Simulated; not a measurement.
HfOs: all-electron results

```
Hf Os
1.0
     3.23900    0.00000    0.00000
     0.00000    3.23900    0.00000
     0.00000    0.00000    3.23900
Hf Os
1 1
Direct
  0.00000 0.00000 0.00000
  0.50000 0.50000 0.50000
```

Atoms are numbered in the order listed.

The cell is COD entry 1523505, as deposited and not checked against the literature; nothing was relaxed.

No spin–orbit coupling, which matters for the heavy atoms here.

All numbers are computed: DFT, PBE, all-electron LAPW, scalar-relativistic; DFT, PBE, PAW with the program's default frozen-core files, scalar-relativistic.

For LAPW: a Γ-centred 10×10×10 k mesh, Fermi–Dirac smearing of 0.05 eV, basis error target 1 meV/atom, no spin polarisation. PAW takes a cutoff of 420 eV at this cell. The runs share mesh, smearing and spin set-up. Values come from LAPW unless marked.

* Pressure at this cell: 4.31 GPa
* Band gap: none: bands cross the Fermi level, a metal
* Density of states at the Fermi level (0.2 eV bin): 0.28 states/eV per cell
* Löwdin charges (with 0.22 e of the cell spilling out of the atomic basis, so their sizes and signs hang on that basis): Hf1 0.08, Os2 0.14 e
* Bader charges (from the PAW run): Hf1 +1.57, Os2 -1.57 e
* Volume per atom: 16.99 Å³

Time and hardware: of two timed runs behind this (inputs of 2 atoms), the shorter took 16 s of wall time and the longer 36 s, on one thread (processor not recorded). The program was a development build.
